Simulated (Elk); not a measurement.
Bands of TbTl

```xyz
2
Lattice="3.7785 0.0000 0.0000 0.0000 3.7785 0.0000 0.0000 0.0000 3.7785" Properties=species:S:1:pos:R:3 pbc="T T T"
Tb    0.0000    0.0000    0.0000
Tl    1.8892    1.8892    1.8892
```

Atom numbers follow the list: Tb1, Tl2.

The cell is the one relaxed in the Materials Project (mp-30878), not relaxed further here; entries there can be hypothetical.

Where the f shell is localised, expect the real compound to differ from this run without U.

Runs of this kind can end on a higher state of the open shell or of the magnetic order, so this needn't be the ground state of the method.

Spin–orbit coupling is left out, though it moves levels of the heavy atoms by tenths of an eV or more.

The calculation used DFT, PBE, all-electron APW+lo, Dirac cores, scalar-relativistic bands in Elk 11.2.3 with local patches.

The runs use a Γ-centred 8×8×8 k mesh, Fermi–Dirac smearing of 0.0816 eV, R·Kmax = 8 on the mean sphere radius, lmax = 10, spin-polarised from start moments Tb1 up, ending with a cell moment of 5.96 μB; no run of a second program bears this one out, and levels, gaps and moments can depend on Elk's basis and start.

Points in fractions of the reciprocal vectors of this cell: Γ (0, 0, 0), X (0, 0.5, 0), M (0.5, 0.5, 0), R (0.5, 0.5, 0.5). The path joins them by straight lines in the order Γ–X–M–Γ–R–X–R–M; legs that retrace an earlier one aren't tabulated. Energies are in eV from the Fermi level.

Q: Metal or insulator at this level of theory?

A: No gap opens: metallic or semimetallic.

Q: Tabulate bands 14 to 19 of the spin-down channel, counted from the lowest band of the run, along the path.

A: 
```tsv
k (1/Å)	point	band 14	band 15	band 16	band 17	band 18	band 19
0.00	Γ	-0.17	0.05	0.10	0.14	0.64	0.67
0.14		-0.17	0.06	0.06	0.14	0.55	0.65
0.28		-0.28	-0.17	0.07	0.16	0.24	0.64
0.42		-1.28	-0.17	0.10	0.16	0.19	0.64
0.55		-2.40	-0.17	0.11	0.16	0.22	0.64
0.69		-3.35	-0.17	0.13	0.17	0.26	0.64
0.83	X	-3.77	-0.17	0.12	0.18	0.28	0.64
0.97		-3.64	-0.18	0.13	0.17	0.28	0.60
1.11		-3.28	-0.21	0.13	0.15	0.27	0.39
1.25		-2.73	-0.24	-0.06	0.13	0.15	0.27
1.39		-2.05	-0.52	-0.26	0.12	0.14	0.28
1.52		-1.37	-0.87	-0.28	0.10	0.14	0.28
1.66	M	-1.01	-1.00	-0.28	0.10	0.15	0.27
1.80		-1.28	-0.96	-0.28	0.11	0.14	0.28
1.94		-1.65	-0.83	-0.26	0.11	0.15	0.27
2.08		-1.73	-0.62	-0.24	0.12	0.15	0.26
2.22		-1.41	-0.37	-0.21	0.13	0.18	0.23
2.35		-0.81	-0.19	-0.12	0.15	0.19	0.24
2.49		-0.20	-0.17	0.03	0.14	0.31	0.38
2.63		-0.17	0.02	0.08	0.14	0.52	0.59
2.77		-0.17	0.05	0.11	0.14	0.64	0.66
2.84	Γ	-0.17	0.05	0.10	0.14	0.64	0.67
2.91		-0.17	0.06	0.10	0.13	0.64	0.66
3.04		-0.17	0.06	0.08	0.12	0.56	0.58
3.18		-0.19	-0.02	0.05	0.10	0.41	0.43
3.32		-0.31	-0.08	-0.02	0.04	0.24	0.26
3.46		-0.48	-0.26	-0.24	-0.06	0.17	0.18
3.59		-0.66	-0.65	-0.51	0.01	0.14	0.17
3.73		-1.12	-1.11	-0.50	0.08	0.14	0.17
3.87		-1.55	-1.54	-0.61	0.11	0.14	0.18
4.00		-1.89	-1.89	-1.06	0.12	0.14	0.18
4.14		-2.12	-2.11	-1.80	0.04	0.11	0.16
4.28	R	-2.19	-2.19	-2.19	0.00	0.11	0.15
4.42		-2.13	-2.11	-1.78	0.04	0.11	0.16
4.56		-1.99	-1.86	-0.99	0.12	0.15	0.18
4.69		-1.91	-1.47	-0.48	0.12	0.14	0.18
4.83		-2.09	-0.97	-0.32	0.13	0.14	0.20
4.97		-2.54	-0.41	-0.26	0.13	0.15	0.22
5.11		-3.06	-0.23	0.09	0.13	0.19	0.25
5.25		-3.49	-0.20	0.13	0.17	0.26	0.52
5.39		-3.74	-0.18	0.12	0.19	0.27	0.64
5.45	X	-3.77	-0.17	0.12	0.18	0.28	0.64
6.63	R	-2.19	-2.19	-2.19	0.00	0.11	0.15
6.76		-2.14	-2.13	-1.82	0.03	0.11	0.14
6.89		-1.98	-1.97	-1.06	0.10	0.15	0.19
7.01		-1.74	-1.72	-0.51	0.12	0.15	0.19
7.14		-1.46	-1.44	-0.35	0.11	0.15	0.20
7.27		-1.19	-1.18	-0.30	0.10	0.15	0.23
7.40		-1.03	-1.02	-0.28	0.10	0.15	0.27
7.46	M	-1.01	-1.00	-0.28	0.10	0.15	0.27
```

The Elk run behind this (2 atoms in its input) took 4.8 min of wall time on one thread (processor not recorded). The command was `OMP_NUM_THREADS=1 elk`.
